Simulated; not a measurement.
## Telling polymorphs of VPO5 apart by ⁵¹V

The numbers come from a DFT calculation (PBE, plane waves and PAW, scalar-relativistic, 420 eV cutoff). Q(⁵¹V) = -52.00 mb, I = 7/2. The cells come from the COD and the Materials Project (computed, not necessarily observed phases), with the atoms as given or relaxed (PBE, cell held). Calculated pressures reach 3 GPa in size and forces 0.4 eV/Å in them. Spin–orbit coupling is left out.

Task: A calculated ⁵¹V parameter set reads: |C_Q| = 10.5 MHz, η = 0.29. Which structure does it belong to?
A.
VPO5
Space group C2/c (No. 15); a = 7.0508, b = 7.6399, c = 7.0653 Å, β = 117.25°.

| site | Wyckoff | site symmetry | x | y | z |
| --- | --- | --- | --- | --- | --- |
| V | 4a | -1 | 0.0000 | 0.0000 | 0.5000 |
| P | 4e | 2 | 0.5000 | 0.1429 | 0.2500 |
| O5 | 8f | 1 | 0.5295 | 0.2596 | 0.0850 |
| O7 | 8f | 1 | 0.3057 | 0.9764 | 0.6337 |
| O13 | 4e | 2 | 0.5000 | 0.4419 | 0.7500 |
B.
VPO5
```cif
data_VPO5
_symmetry_space_group_name_H-M 'Pnma'
_symmetry_Int_Tables_number 62
_cell_length_a 7.7700
_cell_length_b 6.1430
_cell_length_c 6.9650
_cell_angle_alpha 90.000
_cell_angle_beta 90.000
_cell_angle_gamma 90.000
loop_
_atom_site_label
_atom_site_type_symbol
_atom_site_symmetry_multiplicity
_atom_site_Wyckoff_symbol
_atom_site_fract_x
_atom_site_fract_y
_atom_site_fract_z
V V 4 c 0.1704 0.2500 0.2375
P P 4 c 0.8834 0.2500 0.8752
O9 O 4 c 0.3600 0.2500 0.1548
O13 O 4 c 0.7179 0.2500 0.0021
O17 O 8 d 0.1193 0.5494 0.2569
O25 O 4 c 0.0480 0.2500 0.9972
```

Result: A. VPO5 in C2/c gives |C_Q| = 10.5 MHz, η = 0.29; there V has 6 O at 1.82–1.92 Å. VPO5 in Pnma gives |C_Q| = 1.88 MHz, η = 0.20; there V has 5 O at 1.58–1.92 Å.

Of two timed runs behind this (inputs of 14 to 28 atoms), the shorter took 25 s of wall time and the longer 3.5 min, on one thread of Arm Neoverse V2. Launch command of the longer: `dft run input.yaml --threads 1 --pin off --max-ram 3072MiB --backend cpu --events-out ev --progress --plain --runs-dir out`. The hosts were shared, so the times are rough. The program was a development build.
